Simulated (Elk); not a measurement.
A run of Elk 11.2.3 (patched build) is set up as follows.

File elk.in:

```
tasks
  0

xctype
  20

rgkmax
  10.0

gmaxvr
  20.0

lmaxapw
  10

lmaxo
  10

nrmtscf
  1.5

nxlo
  2

lorbcnd
  .true.

nempty
  8

epspot
  1e-06

epsengy
  1e-05

maxscl
  120

stype
  3

swidth
  0.001837466

tforce
  .true.

sppath
  './'

avec
  3.01141463987 -4.46055271498 0.00000000000
  3.01141463987 4.46055271498 0.00000000000
  0.00000000000 0.00000000000 8.03269947348

atoms
  2
  'Mo.in'
  1
  0.0084200000 0.0048070000 0.0056310000   0.000 0.000 0.000
  'Ti.in'
  1
  0.5007300000 0.4916300000 0.4988790000   0.000 0.000 0.000

ngridk
  10 10 6
```

Mo.in

```
 'Mo'                                       : spsymb
 'molybdenum'                               : spname
  -42.0000                                  : spzn
   174887.9214                              : spmass
  0.308607E-06    2.4000    48.6428    600    : rminsp, rmt, rmaxsp, nrmt
  15                                        : nstsp
   1   0   1   2.00000  T                   : nsp, lsp, ksp, occsp, spcore
   2   0   1   2.00000  T
   2   1   1   2.00000  T
   2   1   2   4.00000  T
   3   0   1   2.00000  T
   3   1   1   2.00000  T
   3   1   2   4.00000  T
   3   2   2   4.00000  T
   3   2   3   6.00000  T
   4   0   1   2.00000  F
   4   1   1   2.00000  F
   4   1   2   4.00000  F
   4   2   2   3.00000  F
   4   2   3   2.00000  F
   5   0   1   1.00000  F
   1                                        : apword
    0.1500   0  F                           : apwe0, apwdm, apwve
   0                                        : nlx
   6                                        : nlorb
   0   2                                    : lorbl, lorbord
    0.1500   0  F                           : lorbe0, lorbdm, lorbve
    0.1500   1  F
   1   2                                    : lorbl, lorbord
    0.1500   0  F                           : lorbe0, lorbdm, lorbve
    0.1500   1  F
   2   2                                    : lorbl, lorbord
    0.1500   0  F                           : lorbe0, lorbdm, lorbve
    0.1500   1  F
   0   2                                    : lorbl, lorbord
    0.1500   0  F                           : lorbe0, lorbdm, lorbve
   -2.3643   0  T
   1   2                                    : lorbl, lorbord
    0.1500   0  F                           : lorbe0, lorbdm, lorbve
   -1.3863   0  T
   2   2                                    : lorbl, lorbord
    0.1500   0  F                           : lorbe0, lorbdm, lorbve
   -0.1404   0  T
```

The input Ti.in:

```
 'Ti'                                       : spsymb
 'titanium'                                 : spname
  -22.0000                                  : spzn
   87256.20317                              : spmass
  0.426401E-06    2.2200    49.1981    500    : rminsp, rmt, rmaxsp, nrmt
   9                                        : nstsp
   1   0   1   2.00000  T                   : nsp, lsp, ksp, occsp, spcore
   2   0   1   2.00000  T
   2   1   1   2.00000  T
   2   1   2   4.00000  T
   3   0   1   2.00000  F
   3   1   1   2.00000  F
   3   1   2   4.00000  F
   3   2   2   2.00000  F
   4   0   1   2.00000  F
   1                                        : apword
    0.1500   0  F                           : apwe0, apwdm, apwve
   0                                        : nlx
   5                                        : nlorb
   0   2                                    : lorbl, lorbord
    0.1500   0  F                           : lorbe0, lorbdm, lorbve
    0.1500   1  F
   1   2                                    : lorbl, lorbord
    0.1500   0  F                           : lorbe0, lorbdm, lorbve
    0.1500   1  F
   2   2                                    : lorbl, lorbord
    0.1500   0  F                           : lorbe0, lorbdm, lorbve
    0.1500   1  F
   0   2                                    : lorbl, lorbord
    0.1500   0  F                           : lorbe0, lorbdm, lorbve
   -2.2872   0  T
   1   2                                    : lorbl, lorbord
    0.1500   0  F                           : lorbe0, lorbdm, lorbve
   -1.4164   0  T
```

Potentials or basis: APW+lo converged.

Command:

```console
$ OMP_NUM_THREADS=2 elk
```

(1) Estimate the band gap on the k mesh.

(2) Predict the largest force.

(3) What does it give for the density of states at the Fermi level?

Answers

(1) none (metal or under the smearing width).

(2) 0.266 eV/Å.

(3) 2.20 states/eV per cell.

Caveat: forces at this basis size can be off by some per cent.

Cost: the PBE single point behind this (2 atoms in its input) took 31 min (wall time) on 2 threads of Arm Neoverse V2. The host was shared with other jobs, which can slow a run.
